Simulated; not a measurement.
YPt3:

```xyz
4
Lattice="4.0690 0.0000 0.0000 0.0000 4.0690 0.0000 0.0000 0.0000 4.0690" Properties=species:S:1:pos:R:3 pbc="T T T"
Pt    2.0345    2.0345    0.0000
Pt    2.0345    0.0000    2.0345
Pt    0.0000    2.0345    2.0345
Y     0.0000    0.0000    0.0000
```

| Property | Result |
| --- | --- |
| Program | unnamed code |
| Task | single point |
| Functional | PBE |
| Potentials or basis | built-in PAW |
| Cutoff | 420 eV (not typed: the program's choice for these potentials) |
| k mesh | 7 × 7 × 7 |
| Occupations | fermi-dirac, width 0.05 eV |
| Spin | no spin polarisation |

On this cell: pressure 7.4 GPa; largest force zero by symmetry; band gap on the k mesh none (metal or under the smearing width).

The same run follows on a disturbed copy (atoms moved at random, drawn with an rms of 0.05 Å):

```xyz
4
Lattice="4.0690 0.0000 0.0000 0.0000 4.0690 0.0000 0.0000 0.0000 4.0690" Properties=species:S:1:pos:R:3 pbc="T T T"
Pt    2.0736    2.0743    0.0135
Pt    2.0356    0.0119    2.0798
Pt   -0.0175    2.0197    2.0029
Y     0.0170    0.0048    0.0020
```

Problem. What changes?

Solution. The energy (extrapolated to zero smearing) moves by +8.7 meV/atom; pressure 7.8 GPa; largest force 0.601 eV/Å; band gap on the k mesh none (metal or under the smearing width).

Forces in eV/Å, atoms in the order of the input:
```
Pt  -0.399 -0.339 -0.064
Pt   0.015  0.007 -0.412
Pt   0.346  0.248  0.424
Y    0.038  0.083  0.051
```

Stress tensor (GPa, compression positive):
```
 7.82  0.04  0.15
 0.04  7.66 -0.08
 0.15 -0.08  7.81
```

Run times: of two timed runs behind this (PBE single point; inputs of 4 atoms), the shorter took 1.6 s of wall time and the longer 27 s, on 2 threads of Arm Neoverse V1. Launch command: `dft run input.yaml --threads 2 --pin off --max-ram 5120MiB --backend cpu --events-out ev --progress --plain --runs-dir out`. The hosts were shared with other jobs. The program was a development build.
